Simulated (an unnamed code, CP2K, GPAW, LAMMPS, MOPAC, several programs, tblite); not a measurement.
**Many methods on one cell: Zn₂SeS (P-4m2)**

Zn₂SeS (P-4m2) from a database structure, relaxed with r2SCAN in the unnamed code, was computed with several methods. The symmetry is P-4m2 (No. 115, tetragonal); a = 3.909 Å, c = 5.523 Å in the conventional setting, 21.10 Å³ an atom. Zn has 2 S at 2.35 Å and 2 Se at 2.43 Å; Se has 4 Zn at 2.43 Å; S has 4 Zn at 2.35 Å. Calculated for a static, non-magnetic cell.

```cif
data_structure
_symmetry_space_group_name_H-M 'P 1'
_symmetry_Int_Tables_number 1
_cell_length_a 3.9091
_cell_length_b 3.9091
_cell_length_c 5.5226
_cell_angle_alpha 90.000
_cell_angle_beta 90.000
_cell_angle_gamma 90.000
_cell_volume 84.39
loop_
_atom_site_label
_atom_site_type_symbol
_atom_site_fract_x
_atom_site_fract_y
_atom_site_fract_z
_atom_site_occupancy
Zn1 Zn 0.50000 0.00000 0.76291 1
Zn2 Zn 0.00000 0.50000 0.23709 1
Se1 Se 0.00000 0.00000 0.50000 1
S1 S 0.50000 0.50000 0.00000 1
```

Gaps and times are for a single point on this cell; volume and bulk modulus come from each method's own relaxation or energy curve at fixed shape, which is too stiff where a cell has free coordinates or axes. Times are rough, from shared hosts (Arm Neoverse V1), and each method has its own mesh and cell size. A dagger marks a closed or tiny gap in a crystal that DFT finds insulating: a failure of the method or a wrong SCF state. A double dagger marks a value from a curve with shape and coordinates held. PM6 (MOPAC), PM7 (MOPAC), GFN1-xTB (tblite), GFN2-xTB (tblite) treat a cluster of cells at its zone centre, which samples few k points: where these miss a band edge, the gap comes out too large for that reason alone. Gaps from k meshes are read at a limited set of points (mesh, symmetry points, PBE's band edges), so each method's own least gap may be somewhat smaller. Force fields have no electrons; where one was fitted to this phase, its volume and modulus reflect the fit. xTB and the PM methods were fitted mostly to molecules, and can miss a solid's gap by electronvolts. Minimal bases can be far off for gaps. GLLB-SC's gap includes the derivative discontinuity. d marks a direct gap, i an indirect one (no mark: not told apart), a dash a value that wasn't computed or didn't pass its checks.

| method | kind | gap (eV) | own volume (Å³/atom) | bulk modulus (GPa) | atoms computed | processor time |
| --- | --- | --- | --- | --- | --- | --- |
| CdTeZnSeHgS0.sw (LAMMPS) | force field | – | 21.48 | 85‡ | 4 | – |
| light PBE (260 eV and a coarse mesh) | light plane-wave | 1.60 d | – | – | 4 | 1.5 s |
| GFN1-xTB (tblite) | tight binding | 0.00† | – | – | 72 | – |
| GFN2-xTB (tblite) | tight binding | 2.56 | 22.92‡ | 40‡ | 72 | – |
| PBE/SZV (CP2K) | small basis | 1.94 d | 21.96‡ | 79‡ | 4 | – |
| PM7 (MOPAC) | semi-empirical | 2.34 | – | – | 72 | – |
| PBE | semilocal | 1.62 d | 21.80 | 63‡ | 4 | 13 s |
| PBE/single zeta (GPAW) | small basis | 1.54 d | – | – | 4 | – |
| PBE/DZVP (CP2K) | small basis | 1.61 d | 21.97‡ | 66‡ | 4 | – |
| PM6 (MOPAC) | semi-empirical | 2.56 | – | – | 72 | – |
| GLLB-SC (GPAW) | model potential | 2.82 | – | – | 4 | – |
| r2SCAN | semilocal | 2.17 d | 21.10 | 72‡ | 4 | 30 s |

Against r2SCAN (2.17 eV) and with closed or daggered gaps left aside, the nearest gap at the points sampled is that of PM7 (MOPAC) (+0.17 eV) and the farthest that of GLLB-SC (GPAW) (+0.65 eV). r2SCAN is only a yardstick of convenience: semilocal gaps usually lie below measured ones, which GLLB-SC and hybrids aim to mend.

Volumes against r2SCAN's: CdTeZnSeHgS0.sw (LAMMPS) +1.8 %, PBE +3.3 %.

The runs are scalar-relativistic, without spin-orbit coupling.
